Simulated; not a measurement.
LiAlO2: what symmetry allows forces and stress to be

```
CELL_PARAMETERS angstrom
1.39662 0.80634 4.70567
-1.39662 0.80634 4.70567
0.00000 -1.61267 4.70567
ATOMIC_POSITIONS crystal
Li 0.00000 0.00000 0.00000
Al 0.54651 0.54651 0.40699
O 0.23861 0.23861 0.23861
O 0.76139 0.76139 0.76139
```

Theory: DFT PBE, scalar-relativistic, plane waves, PAW.

Cutoff 420 eV; k points 9×9×9 on the computed 4-atom cell (Γ-centred); Gaussian smearing, width 0.02 eV; no spin polarisation.

This distorted cell has space group Cm, with 2 operations.

Task: Without a calculation: in which directions can each atom feel a force?

Result: A force must be left unchanged by every operation that keeps its atom in place, so it lies in the space that those operations leave fixed. Atoms that the group maps onto each other feel forces of one size.
```tsv
atom	site symmetry	operations at the site	equivalent to atom	allowed force (Cartesian)
Li1	m	2	1	in the plane normal to (1.00, 0.00, 0.00)
Al2	m	2	2	in the plane normal to (1.00, 0.00, 0.00)
O3	m	2	3	in the plane normal to (1.00, 0.00, 0.00)
O4	m	2	4	in the plane normal to (1.00, 0.00, 0.00)
```

That leaves 8 independent force components of 12, tied by 2 conditions that the forces sum to zero, so 6 remain. A relaxation in this cell that keeps the symmetry moves the atoms in these directions alone.

Task: And the stress tensor?

Result: It must be invariant under the point group, which leaves 4 independent components: xz, xy vanish.

Task: Do the computed values obey this?

Result: Yes. Forces (eV/Å):
```
Li1  0.000  0.082  0.013
Al2  0.000 -3.036  0.386
O3   0.000  0.851  0.765
O4   0.000  2.104 -1.163
```

Stress (GPa, compression positive, xx yy zz yz xz xy): 9.85 15.54 13.94 -6.08 0.00 0.00. The program imposes the same operations on density, forces and stress, so this confirms the analysis and is no independent test of the calculation.

Time and hardware: the PBE single point behind this (4 atoms in its input) took 14 s of wall time on one thread (processor not recorded). Launch command: `dft run input.yaml --threads 1 --pin off --max-ram 1331MiB --backend cpu --events-out ev --progress --plain --runs-dir out`. The program was a development build.
